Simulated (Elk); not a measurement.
# Doping Ga2Pt through the nuclear charge of Pt

The nuclei carry fractional charges, and the cell as many electrons: an alchemical model of alloying.

The cell is held:

```
cell (Å)
  0.0000 2.9555 2.9555
  2.9555 0.0000 2.9555
  2.9555 2.9555 0.0000
atom  nuclear charge  fractional position
  1  31.00  0.2500 0.2500 0.2500
  2  31.00  0.7500 0.7500 0.7500
  3  78.00  0.0000 0.0000 0.0000
```

The cell is entry 9009033 of the Crystallography Open Database, unrelaxed.

All numbers are PBE results (scalar-relativistic) from Elk 11.2.3 (with local patches), with a Γ-centred 9×9×9 k mesh, Fermi–Dirac smearing of 0.054 eV, R·Kmax = 7.5, lmax = 8, sphere radii Ga 2.12, Pt 2.47 bohr, no spin polarisation. Methods: all-electron APW+lo with Dirac cores.

Spin–orbit coupling is left out of the bands (the Dirac cores keep it), which matters for the heavy atoms. Elk's basis wasn't converged run by run.

Atom 3 changes charge, and the electrons follow. A fractional atom takes the basis of the next heavier element. The Ga 3p3/2 level counts as depth below the Fermi level (valence top where gapped). N(EF) comes from the interpolated density of states, gaps from the mesh and a band path.

| charges | gap (eV) | N(EF), interpolated DOS (states/eV/atom) | sphere electrons − Z, atom 3 | interstitial electrons | Ga 3p3/2 (eV) |
| --- | --- | --- | --- | --- | --- |
| 77.90 (Ir–Pt) | 0.00 | 0.42 | -1.399 | 5.264 | 93.28 |
| 77.95 (Ir–Pt) | 0.00 | 0.41 | -1.397 | 5.262 | ? |
| 78.00 (Pt) | 0.00 | 0.41 | -1.394 | 5.258 | 93.31 |
| host + -0.05 e on a uniform background | 0.00 | 0.41 | -1.404 | 5.231 | 93.27 |

**Question.** What belongs in the row "77.95 (Ir–Pt)", column "Ga 3p3/2 (eV)"?

**Answer.** 93.30.

**Question.** Test the rigid-band picture on the row 77.95 (Ir–Pt).

**Answer.** It removes 0.05 electrons a cell. With a mean N(EF) of 1.24 states/eV a cell, rigid bands would move the Fermi level by -0.04 eV. The Ga 3p3/2 level deepens by -0.01 eV. The two needn't agree, since the added charge also shifts the potential at the watched atom.

Cost: 4 timed runs behind this (inputs of 3 atoms) needed 37 to 39 s of wall time each, on one thread of Arm Neoverse V2. Launch command: `OMP_NUM_THREADS=1 elk`. The machines were shared with other jobs, which can slow a run.
